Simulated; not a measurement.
# Trial inputs on Mg

All trials start from this input:

```yaml
crystal:
  lattice:
    - [-1.83599163, 1.83599163, 1.67940402]
    - [1.83599163, -1.83599163, 1.67940402]
    - [1.83599163, 1.83599163, -1.67940402]
  atoms:
    - { symbol: Mg, position: [0.0, 0.0, 0.0] }
basis:
  ecutwfc: 420
kpoints:
  mp_grid: { grid: [6, 6, 6] }
hamiltonian:
  xc: pbe
scf:
  occupations: { method: gaussian, width: 0.1 }
output:
  forces: true
  stress: true
  eigenvalues: true
```

Command:

```bash
dft run input.yaml --threads 1 --pin off --max-ram 1331MiB --backend cpu --events-out ev --progress --plain --runs-dir out
```

The run converges in 6 SCF iterations on 30 irreducible k-points: pressure 0.64 GPa, no gap.

These settings were drawn at random to show what each does; none of the numbers is a converged property of the crystal. Each trial's input is given as a difference from the reference's; energies are extrapolated to zero smearing where there is one, and pressure is positive in compression. Charged cells sit in a uniform background, and their pressures hang on that convention.

Trial 1:

```diff
+total_charge: -0.5
 basis:
+  precision: f64
 kpoints:
-  mp_grid: { grid: [6, 6, 6] }
+  mp_grid: { grid: [2, 2, 2], shift: [0.5, 0.5, 0] }
 scf:
+  mixing: { algorithm: anderson, preconditioner: kerker_dos }
+  initial_density: { chi_scale: 0, normalization: atom }
+  max_iter: 88
```

The run converges in 7 SCF iterations on 3 irreducible k-points: pressure -6.89 GPa (with the neutralising background of the charged cell), no gap. It warns that the mesh lowers the symmetry.

Trial 2:

```diff
 hamiltonian:
+  hubbard: { sites: [{ species: Fe, l: d, u_eff: 4.0 }] }
 scf:
-  occupations: { method: gaussian, width: 0.1 }
+  occupations: { method: explicit }
+  max_iter: 300
```

The program refuses the input:

```text
Error: invalid value for `scf.occupations.values`: required for method: explicit
```

Next try, with these keys changed back:

```diff
 scf:
-  occupations: { method: explicit }
+  occupations: { method: gaussian, width: 0.1 }
```

The program refuses the input:

```text
Error: inconsistent input (hamiltonian.hubbard.sites[].species, crystal.atoms): hamiltonian.hubbard: Fe is not a species of this cell
```

Next try, with these keys changed back:

```diff
 hamiltonian:
-  hubbard: { sites: [{ species: Fe, l: d, u_eff: 4.0 }] }
```

The run converges in 6 SCF iterations on 30 irreducible k-points: the reference's energy to 0.01 meV per atom, pressure 0.64 GPa, no gap.

Trial 3 (volume scaled):

```diff
 crystal:
   lattice:
-    - [-1.83599163, 1.83599163, 1.67940402]
-    - [1.83599163, -1.83599163, 1.67940402]
-    - [1.83599163, 1.83599163, -1.67940402]
+    - [-2.0291552988, 2.0291552988, 1.8560931926]
+    - [2.0291552988, -2.0291552988, 1.8560931926]
+    - [2.0291552988, 2.0291552988, -1.8560931926]
```

The run converges in 6 SCF iterations on 30 irreducible k-points: energy 163 meV per atom above the reference, pressure -5.58 GPa, no gap.

Trial 4:

```diff
 hamiltonian:
-  xc: pbe
+  xc: lda
 scf:
-  occupations: { method: gaussian, width: 0.1 }
+  occupations: { method: methfessel_paxton, width: 0.014 }
+  eigensolver: { real_solve: false }
+  max_iter: 70
```

The run converges in 5 SCF iterations on 30 irreducible k-points: pressure -1.36 GPa, no gap.

Trial 5 (the one atom moved, which only shifts the crystal as a whole):

```diff
 crystal:
   atoms:
-    - { symbol: Mg, position: [0.0, 0.0, 0.0] }
+    - { symbol: Mg, position: [0.0, 0.0136166198, 0.0136166198] }
 basis:
-  ecutwfc: 420
+  ecutwfc: "44 Ry"
 kpoints:
-  mp_grid: { grid: [6, 6, 6] }
+  mp_grid: { grid: [4, 4, 4] }
 hamiltonian:
-  xc: pbe
+  xc: pbesol
 scf:
-  occupations: { method: gaussian, width: 0.1 }
+  occupations: { method: cold, width: 0.018 }
```

The run converges in 5 SCF iterations on 13 irreducible k-points: pressure -0.40 GPa, no gap.

Trial 6:

```diff
 basis:
-  ecutwfc: 420
+  ecutwfc: 590
```

The run converges in 6 SCF iterations on 30 irreducible k-points: energy 0.21 meV per atom below the reference, pressure 0.64 GPa, no gap.

Wall times, where recorded: PBE single point (5 runs), 0.94 to 2 s each; LDA single point, 1.8 s; PBEsol single point, 1.8 s. They ran on one thread of Arm Neoverse N1 (where recorded). Each time covers all that its run computed. Some hosts were shared, so the times are rough. The program was a development build.
